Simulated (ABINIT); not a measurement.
# Mg2Ge (Fm-3m) in ABINIT: further runs

One crystal, Mg2Ge, is run at these levels: PBE, LDA, PBEsol, r2SCAN, TB-mBJ; tasks: band structure.

Program: ABINIT 10.8.3 (patched build). These are calculated values, not measurements. Logs are shortened: lines on timing, memory, paths and dates and some standing lists are left out, and cuts for length are marked. The log counts tension as positive stress, the text compression.

**1. Starting point**

Symmetry: Fm-3m, No. 225, cubic system. Conventional cell: a = 6.378 Å, b = 6.378 Å, c = 6.378 Å, α = 90.00°, β = 90.00°, γ = 90.00°. Around Ge (site symmetry m-3m) lie 8 Mg at 2.76 Å. Mg (site symmetry -43m) is surrounded by 4 Ge at 2.76 Å.

**2. Band structure, PBE**

Contents of run.abi:

```
# Datasets: ground state, then fixed potential
ndtset 2

# Pseudopotentials
pp_dirpath "./"
pseudos "Ge.GGA_PBE-JTH.xml, Mg.GGA_PBE-JTH.xml"

# Structure
acell 3*1.0 Angstrom
rprim
     0.0000000000     3.1890000000     3.1890000000
     3.1890000000     0.0000000000     3.1890000000
     3.1890000000     3.1890000000     0.0000000000
ntypat 2
znucl 32 12
natom 3
typat 1 2 2
xred
     0.0000000000     0.0000000000     0.0000000000
     0.7500000000     0.7500000000     0.7500000000
     0.2500000000     0.2500000000     0.2500000000

# Plane-wave basis
ecut 22.0
pawecutdg 44.0
pawxcdev 0

# Exchange and correlation
ixc 11

# Bands and occupations
occopt 3
tsmear 0.05 eV

# SCF cycle
nstep 100

# Output
iomode 3
prtwf 0
prteig 0
prtebands 0
prtden1 1

# Dataset 1
kptopt1 1
ngkpt1 7 7 7
nshiftk1 1
shiftk1 0.0 0.0 0.0
nband1 21
tolvrs1 1.0e-9

# Dataset 2: bands along G-X-W-K-G-L-U-W-L-K
iscf2 -2
getden2 1
nband2 27
nbdbuf2 4
tolwfr2 1.0e-11
kptopt2 -9
ndivsm2 6
prteig2 1
kptbounds2
     0.0000000000     0.0000000000     0.0000000000
     0.5000000000     0.0000000000     0.5000000000
     0.5000000000     0.2500000000     0.7500000000
     0.3750000000     0.3750000000     0.7500000000
     0.0000000000     0.0000000000     0.0000000000
     0.5000000000     0.5000000000     0.5000000000
     0.6250000000     0.2500000000     0.6250000000
     0.5000000000     0.2500000000     0.7500000000
     0.5000000000     0.5000000000     0.5000000000
     0.3750000000     0.3750000000     0.7500000000
```

Potentials or basis: JTH PAW PBE v2.0.

Started as:

```
abinit run.abi > log 2>&1
```

run.abo:

```text
.Version 10.8.3 of ABINIT
 DATASET    1 : space group Fm -3 m (#225); Bravais cF (face-center cubic)
================================================================================
 Values of the parameters that define the memory need for DATASET  1.
     intxc =       0    ionmov =       0      iscf =      17    lmnmax =      18
     lnmax =       6     mgfft =      36  mpssoang =       3    mqgrid =    3001
     natom =       3  nloc_mem =       2    nspden =       1   nspinor =       1
    nsppol =       1      nsym =      48    n1xccc =       1    ntypat =       2
    occopt =       3   xclevel =       2
       mpw =        2180          nfft =       46656          nkpt =          20
 PAW method is used; the additional fine FFT grid is defined by:
   mgfftf=        54    nfftf =    157464
================================================================================
================================================================================

 DATASET    2 : space group Fm -3 m (#225); Bravais cF (face-center cubic)
================================================================================
 Values of the parameters that define the memory need for DATASET  2.
     intxc =       0    ionmov =       0      iscf =      -2    lmnmax =      18
     lnmax =       6     mgfft =      36  mpssoang =       3    mqgrid =    3001
     natom =       3  nloc_mem =       2    nspden =       1   nspinor =       1
    nsppol =       1      nsym =      48    n1xccc =       1    ntypat =       2
    occopt =       3   xclevel =       2
       mpw =        2180          nfft =       46656          nkpt =         103
 PAW method is used; the additional fine FFT grid is defined by:
   mgfftf=        54    nfftf =    157464
================================================================================
================================================================================

--------------------------------------------------------------------------------
------------- Echo of variables that govern the present computation ------------
--------------------------------------------------------------------------------
 -outvars: echo values of preprocessed input variables --------
            acell      1.8897261259E+00  1.8897261259E+00  1.8897261259E+00 Bohr
              amu      7.26100000E+01  2.43050000E+01
             ecut      2.20000000E+01 Hartree
           getden1          0
           getden2          1
             iscf1         17
             iscf2         -2
                       outvar_i_n : Printing only first  50 k-points.
              ixc          11
           jdtset        1    2
                       outvar_i_n : Printing only first  50 k-points.
           kptopt1          1
           kptopt2         -9
         kptrlatt        7    0    0      0    7    0      0    0    7
          kptrlen1     5.96576888E+01
          kptrlen2     3.00000000E+01
            natom           3
            nband1         21
            nband2         27
           nbdbuf1          0
           nbdbuf2          4
           ndtset           2
           ndivsm1          0
           ndivsm2          6
            ngfft          36      36      36
          ngfftdg          54      54      54
             nkpt1         20
             nkpt2        103
            nstep         100
             nsym          48
           ntypat           2
           occopt           3
        pawecutdg      4.40000000E+01 Hartree
         pawxcdev           0
        prtebands           0
           prteig1          0
           prteig2          1
            prtwf           0
            rprim      0.0000000000E+00  3.1890000000E+00  3.1890000000E+00
                       3.1890000000E+00  0.0000000000E+00  3.1890000000E+00
                       3.1890000000E+00  3.1890000000E+00  0.0000000000E+00
           shiftk1     0.00000000E+00  0.00000000E+00  0.00000000E+00
           shiftk2     5.00000000E-01  5.00000000E-01  5.00000000E-01
[... 274 lines left out ...]
  9.78E-12  4.11E-12  2.69E-12  8.21E-12  7.61E-12  6.47E-12  4.78E-12  2.37E-12
  4.07E-12  5.89E-12  5.40E-12  4.30E-12  7.95E-12  3.14E-12  3.74E-12  5.58E-12
  2.80E-12  2.00E-12  9.27E-12  5.87E-12  7.24E-12  2.95E-12  1.39E-12  9.17E-12
  7.33E-12  3.70E-12  4.54E-12
 -2.5957E+00 -2.5956E+00 -1.3741E+00 -1.3741E+00 -1.3741E+00 -1.3736E+00
 -1.3736E+00 -1.3736E+00 -6.7029E-01 -6.7029E-01 -6.7029E-01 -6.6964E-01
 -6.6964E-01 -1.5932E-01  1.9914E-01  1.9914E-01  1.9914E-01  2.3789E-01
  3.0357E-01  3.0357E-01  3.0357E-01  4.2428E-01  4.2428E-01  4.2647E-01
  4.5980E-01  4.5980E-01  4.5980E-01
 Non-SCF case, kpt    2 (  0.02941  0.00000  0.02941), residuals and eigenvalues=
[... 1005 lines left out ...]
 -1.3736E+00 -1.3735E+00 -6.7030E-01 -6.7025E-01 -6.7023E-01 -6.6966E-01
 -6.6962E-01 -9.8675E-02  4.9983E-02  6.8457E-02  1.4024E-01  2.2926E-01
  3.2914E-01  4.0653E-01  4.0781E-01  4.3416E-01  4.3751E-01  5.6785E-01
  6.1885E-01  6.3947E-01  6.4511E-01
 Non-SCF case, kpt  103 (  0.37500  0.37500  0.75000), residuals and eigenvalues=
  5.33E-12  3.13E-12  5.15E-12  7.66E-12  6.09E-12  2.17E-12  8.81E-12  5.06E-12
  3.85E-12  2.44E-12  2.89E-12  9.40E-12  3.52E-12  6.68E-12  4.35E-12  7.94E-12
  1.18E-12  2.96E-12  5.09E-12  7.19E-12  2.06E-12  1.63E-12  8.38E-12  3.45E-10
  1.32E-07  1.04E-06  5.98E-06
 -2.5957E+00 -2.5956E+00 -1.3742E+00 -1.3741E+00 -1.3741E+00 -1.3736E+00
 -1.3736E+00 -1.3735E+00 -6.7031E-01 -6.7024E-01 -6.7023E-01 -6.6966E-01
 -6.6962E-01 -9.7612E-02  4.8545E-02  7.0227E-02  1.3754E-01  2.2568E-01
  3.1458E-01  4.2181E-01  4.2360E-01  4.3434E-01  4.3894E-01  5.8339E-01
  6.2086E-01  6.4237E-01  6.4304E-01

--- !ResultsGS
iteration_state: {dtset: 2, }
comment   : Summary of ground state results
lattice_vectors:
- [  0.0000000,   6.0263366,   6.0263366, ]
- [  6.0263366,   0.0000000,   6.0263366, ]
- [  6.0263366,   6.0263366,   0.0000000, ]
lattice_lengths: [   8.52253,    8.52253,    8.52253, ]
lattice_angles: [ 60.000,  60.000,  60.000, ] # degrees, (23, 13, 12)
lattice_volume:   4.3771372E+02
convergence: {deltae:  0.000E+00, res2:  0.000E+00, residm:  9.994E-12, diffor:  0.000E+00, }
etotal    :  -2.22759953E+02
entropy   :   0.00000000E+00
fermie    :   2.03842558E-01
cartesian_stress_tensor: null
pressure_GPa: null
xred      :
- [  0.0000E+00,   0.0000E+00,   0.0000E+00, Ge]
- [  7.5000E-01,   7.5000E-01,   7.5000E-01, Mg]
- [  2.5000E-01,   2.5000E-01,   2.5000E-01, Mg]
cartesian_forces: null
force_length_stats: {min: null, max: null, mean: null, }
...

 Integrated electronic density in atomic spheres:
 ------------------------------------------------
 Atom  Sphere_radius  Integrated_density
    1        2.30477         12.42704939
    2        1.90158          8.21330259
    3        1.90158          8.21330259

================================================================================

 ----iterations are completed or convergence reached----

 Mean square residual over all n,k,spin=   50.336E-13; max=  99.937E-13
 reduced coordinates (array xred) for    3 atoms
       0.000000000000      0.000000000000      0.000000000000
       0.750000000000      0.750000000000      0.750000000000
       0.250000000000      0.250000000000      0.250000000000

 cartesian coordinates (angstrom) at end:
    1      0.00000000000000     0.00000000000000     0.00000000000000
    2      4.78350000000000     4.78350000000000     4.78350000000000
    3      1.59450000000000     1.59450000000000     1.59450000000000
 length scales=  1.889726125908  1.889726125908  1.889726125908 bohr
              =  1.000000000000  1.000000000000  1.000000000000 angstroms
 Eigenvalues (hartree) for nkpt= 103  k points:
 kpt#   1, nband= 27, wtk=  1.00000, kpt=  0.0000  0.0000  0.0000 (reduced coord)
  -2.59570   -2.59559   -1.37409   -1.37409   -1.37409   -1.37358   -1.37358   -1.37358
  -0.67029   -0.67029   -0.67029   -0.66964   -0.66964   -0.15932    0.19914    0.19914
   0.19914    0.23789    0.30357    0.30357    0.30357    0.42428    0.42428    0.42647
   0.45980    0.45980    0.45980
 kpt#   2, nband= 27, wtk=  1.00000, kpt=  0.0294  0.0000  0.0294 (reduced coord)
  -2.59570   -2.59559   -1.37409   -1.37409   -1.37409   -1.37358   -1.37358   -1.37358
  -0.67029   -0.67028   -0.67028   -0.66964   -0.66964   -0.15896    0.19380    0.19779
   0.19779    0.24352    0.30207    0.30548    0.30548    0.41488    0.42472    0.42872
   0.46052    0.46052    0.46858
 kpt#   3, nband= 27, wtk=  1.00000, kpt=  0.0588  0.0000  0.0588 (reduced coord)
  -2.59570   -2.59559   -1.37409   -1.37409   -1.37407   -1.37360   -1.37358   -1.37358
  -0.67029   -0.67029   -0.67029   -0.66965   -0.66964   -0.15789    0.18247    0.19405
   0.19405    0.25561    0.29791    0.31093    0.31093    0.39752    0.42603    0.43517
   0.46269    0.46269    0.48411
 kpt#   4, nband= 27, wtk=  1.00000, kpt=  0.0882  0.0000  0.0882 (reduced coord)
  -2.59570   -2.59559   -1.37410   -1.37410   -1.37405   -1.37363   -1.37358   -1.37358
[... 484 lines left out ...]
  -2.59565   -2.59564   -1.37418   -1.37404   -1.37403   -1.37365   -1.37365   -1.37351
  -0.67030   -0.67025   -0.67024   -0.66966   -0.66962   -0.10048    0.04664    0.07436
   0.14359    0.23395    0.34371    0.38723    0.38928    0.43857    0.44127    0.54410
   0.62112    0.62730    0.64571
 kpt# 102, nband= 27, wtk=  1.00000, kpt=  0.3875  0.3875  0.7250 (reduced coord)
  -2.59565   -2.59564   -1.37420   -1.37406   -1.37405   -1.37363   -1.37363   -1.37350
  -0.67030   -0.67025   -0.67023   -0.66966   -0.66962   -0.09868    0.04998    0.06846
   0.14024    0.22926    0.32914    0.40653    0.40781    0.43416    0.43751    0.56785
   0.61885    0.63947    0.64511
 kpt# 103, nband= 27, wtk=  1.00000, kpt=  0.3750  0.3750  0.7500 (reduced coord)
  -2.59565   -2.59564   -1.37420   -1.37407   -1.37407   -1.37361   -1.37361   -1.37349
  -0.67031   -0.67024   -0.67023   -0.66966   -0.66962   -0.09761    0.04854    0.07023
   0.13754    0.22568    0.31458    0.42181    0.42360    0.43434    0.43894    0.58339
   0.62086    0.64237    0.64304

== END DATASET(S) ==============================================================
================================================================================

 -outvars: echo values of variables after computation  --------
            acell      1.8897261259E+00  1.8897261259E+00  1.8897261259E+00 Bohr
           etotal1    -2.2275995330E+02
            fcart1    -6.9814522978E-31 -2.3271507659E-31  1.6290055362E-30
                       2.0944356893E-30 -9.3086030637E-31 -1.1635753830E-30
                      -1.3962904596E-30  1.1635753830E-30 -4.6543015319E-31
            rprim      0.0000000000E+00  3.1890000000E+00  3.1890000000E+00
                       3.1890000000E+00  0.0000000000E+00  3.1890000000E+00
                       3.1890000000E+00  3.1890000000E+00  0.0000000000E+00
           strten1    -2.7458145931E-05 -2.7458145931E-05 -2.7458145931E-05
                       0.0000000000E+00  0.0000000000E+00  0.0000000000E+00
           xangst      0.0000000000E+00  0.0000000000E+00  0.0000000000E+00
                       4.7835000000E+00  4.7835000000E+00  4.7835000000E+00
                       1.5945000000E+00  1.5945000000E+00  1.5945000000E+00
             xred      0.0000000000E+00  0.0000000000E+00  0.0000000000E+00
                       7.5000000000E-01  7.5000000000E-01  7.5000000000E-01
                       2.5000000000E-01  2.5000000000E-01  2.5000000000E-01
 Calculation completed.
```

It took 3.3 min on 1 thread of Intel Xeon Platinum 8259CL at 2.50GHz (Skylake/Cascade Lake), shared host; peak memory 0.21 GiB.

What came out:

```yaml
Free_energy: -6061.6071 eV
Pressure: 0.8 GPa
Band_gap_on_the_k_mesh: 0.29 eV, indirect (least direct gap 1.05 eV)
Band_gap_along_the_path: 0.15 eV, indirect (least direct gap 1.05 eV)
Valence_electrons_inside_the_program's_atomic_spheres: Ge 12.43; Mg 8.21
```

Levels at the corners of the path, in eV from the valence-band top:
| point | band 14 | band 15 | band 16 | band 17 | band 18 | band 19 | band 20 | band 21 |
| --- | --- | --- | --- | --- | --- | --- | --- | --- |
| Γ | -9.75 | 0.00 | 0.00 | 0.00 | 1.05 | 2.84 | 2.84 | 2.84 |
| X | -8.05 | -4.53 | -2.01 | -2.01 | 0.15 | 0.57 | 7.92 | 7.92 |
| W | -8.02 | -3.68 | -3.68 | -2.70 | 2.78 | 3.75 | 3.80 | 3.80 |
| K | -8.07 | -4.10 | -3.51 | -1.68 | 0.72 | 3.14 | 6.06 | 6.11 |
| Γ | -9.75 | 0.00 | 0.00 | 0.00 | 1.05 | 2.84 | 2.84 | 2.84 |
| L | -8.51 | -4.85 | -0.73 | -0.73 | 1.03 | 2.78 | 2.78 | 4.84 |
| U | -8.07 | -4.10 | -3.51 | -1.68 | 0.72 | 3.14 | 6.06 | 6.11 |
| W | -8.02 | -3.68 | -3.68 | -2.70 | 2.78 | 3.75 | 3.80 | 3.80 |
| L | -8.51 | -4.85 | -0.73 | -0.73 | 1.03 | 2.78 | 2.78 | 4.84 |
| K | -8.07 | -4.10 | -3.51 | -1.68 | 0.72 | 3.14 | 6.06 | 6.11 |

Caveat: the mesh misses the band edges, which the band path finds closer together. A hybrid or GW would open this gap; PBE tends to underestimate it.

**3. Band structure, LDA**

run.abi, as its differences from that of step 2:

```diff
@@ -5,3 +5,3 @@
 pp_dirpath "./"
-pseudos "Ge.GGA_PBE-JTH.xml, Mg.GGA_PBE-JTH.xml"
+pseudos "Ge.LDA_PW-JTH.xml, Mg.LDA_PW-JTH.xml"
 
@@ -25,6 +25,5 @@
 pawecutdg 44.0
-pawxcdev 0
 
 # Exchange and correlation
-ixc 11
+ixc 7
```

Potentials or basis: JTH PAW LDA v2.0.

Started as:

```
abinit run.abi > log 2>&1
```

It took 4.1 min on 1 thread of Intel Xeon Platinum 8259CL at 2.50GHz (Skylake/Cascade Lake), shared host; peak memory 0.19 GiB.

Results (log left out):

| Quantity | Value |
| --- | --- |
| Free energy | -6063.6182 eV |
| Pressure | -2.4 GPa |
| Band gap on the k mesh | 0.28 eV, indirect (least direct gap 0.91 eV) |
| Band gap along the path | 0.14 eV, indirect (least direct gap 0.91 eV) |
| Valence electrons inside the program's atomic spheres | Ge 12.45; Mg 8.22 |

Levels at the corners of the path, in eV from the valence-band top:
| point | band 15 | band 16 | band 17 | band 18 | band 19 | band 20 |
| --- | --- | --- | --- | --- | --- | --- |
| Γ | 0.00 | 0.00 | 0.00 | 0.91 | 2.82 | 2.82 |
| X | -4.55 | -2.00 | -2.00 | 0.14 | 0.50 | 7.84 |
| W | -3.69 | -3.69 | -2.69 | 2.78 | 3.70 | 3.75 |
| K | -4.11 | -3.51 | -1.67 | 0.69 | 3.10 | 5.98 |
| Γ | 0.00 | 0.00 | 0.00 | 0.91 | 2.82 | 2.82 |
| L | -4.85 | -0.73 | -0.73 | 0.91 | 2.77 | 2.77 |
| U | -4.11 | -3.51 | -1.67 | 0.69 | 3.10 | 5.98 |
| W | -3.69 | -3.69 | -2.69 | 2.78 | 3.70 | 3.75 |
| L | -4.85 | -0.73 | -0.73 | 0.91 | 2.77 | 2.77 |
| K | -4.11 | -3.51 | -1.67 | 0.69 | 3.10 | 5.98 |

Caveat: the mesh misses the band edges, which the band path finds closer together. A hybrid or GW would open this gap; LDA tends to underestimate it.

[end of part 1 of 2]
